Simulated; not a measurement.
BiPd:

```
CELL_PARAMETERS angstrom
4.23000 0.00000 0.00000
-2.11500 3.66329 0.00000
0.00000 0.00000 5.69000
ATOMIC_POSITIONS crystal
Bi 0.66667 0.33333 0.75000
Bi 0.33333 0.66667 0.25000
Pd 0.00000 0.00000 0.50000
Pd 0.00000 0.00000 0.00000
```

Measurements of this composition are mostly on another form, of space group No. 4.

Program: an electronic-structure code. Alike in all runs: potentials or basis built-in PAW; no spin polarisation; cell as given; smearing fermi-dirac 0.05 eV. Hardware: 2 threads of Arm Neoverse V1, on a shared host.

Question: Order these runs on this cell by their wall time, lowest first.
A. task projected density of states; level r2SCAN; k mesh 4 × 4 × 3; cutoff (eV) 500; mesh quality coarse
B. task projected density of states; level r2SCAN0; k mesh 4 × 4 × 3; cutoff (eV) 500; mesh quality coarse
C. task single point; level PBEsol; k mesh 7 × 7 × 5; cutoff (eV) 420; mesh quality not flagged

Answer: C (2.8 s), A (7.6 s), B (45 s).

Caveats: some runs use coarse meshes; spin-orbit coupling is left out, which moves the levels of the heavy elements; the density of states is complete only up to the lowest level of the last band computed (some runs).

Not every run made on this cell is shown here.
